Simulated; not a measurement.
**Relaxing PdPt**

Method: DFT PBEsol, scalar-relativistic, plane waves, PAW. Run with 420 eV cutoff, 15×15×4 k-mesh, Gaussian smearing of 0.10 eV, no spin polarisation.

What was changed: biaxial strain in the a-b plane, c and atoms relaxed: -2.0 %.

Spin–orbit coupling is left out, which can shift energies with elements as heavy as these.

Input:

```yaml
crystal:
  lattice:
    - [2.6931468628, 0.0, 0.0]
    - [-1.3465734314, 2.3323335993, 0.0]
    - [0.0, 0.0, 13.6914763568]
  atoms:
    - { symbol: Pd, position: [0.0, 0.0, 0.0] }
    - { symbol: Pd, position: [0.6666666667, 0.3333333333, 0.3333333333] }
    - { symbol: Pd, position: [0.3333333333, 0.6666666667, 0.6666666667] }
    - { symbol: Pt, position: [0.6666666667, 0.3333333333, 0.8333333333] }
    - { symbol: Pt, position: [0.3333333333, 0.6666666667, 0.1666666667] }
    - { symbol: Pt, position: [0.0, 0.0, 0.5] }
basis:
  ecutwfc: 420
kpoints:
  mp_grid: { grid: [15, 15, 4] }
hamiltonian:
  xc: pbesol
scf:
  occupations: { method: gaussian, width: 0.1 }
output:
  forces: true
  stress: true
  eigenvalues: true
relax:
  adjacent_minimum: "off"
  f_tol: 0.008
  max_steps: 40
  cell: { stress_tol: 0.05, fix: [a, b, gamma] }
```

F is the free energy. Steps run on the plane waves of an earlier cell, but the last one, and at times one on the way, on a freshly chosen basis, so a repeated geometry can differ a little in energy. The held parts of the cell keep their stress, so P needn't end at zero.

Steps:

```csv
step,F − F(1) (eV),largest force component (eV/Å),V (Å³/atom),P (GPa)
1,0.0000,0.000,14.333,8.13
2,-0.0067,0.000,14.559,4.25
3,-0.0096,0.000,14.483,5.49
4,-0.0096,0.000,14.480,5.54
5,-0.0099,0.000,14.480,5.54
```

Relaxed structure:

```xyz
6
Lattice="2.6931 0.0000 0.0000 -1.3466 2.3323 0.0000 0.0000 0.0000 13.8319" Properties=species:S:1:pos:R:3 pbc="T T T"
Pd    0.0000    0.0000    0.0000
Pd    1.3466    0.7774    4.6106
Pd    0.0000    1.5549    9.2213
Pt    1.3466    0.7774   11.5266
Pt    0.0000    1.5549    2.3053
Pt    0.0000    0.0000    6.9160
```

It takes space group R-3m (No. 166, trigonal). The conventional cell has a = 2.693 Å, b = 2.693 Å, c = 13.832 Å, α = 90.00°, β = 90.00°, γ = 120.00°. Around Pd (site symmetry -3m) lie 6 Pd at 2.69 Å and 6 Pt at 2.78 Å. Pt (site symmetry -3m) has 6 Pt at 2.69 Å and 6 Pd at 2.78 Å as nearest neighbours.

The run converged. The run took of the order of 90 core-seconds.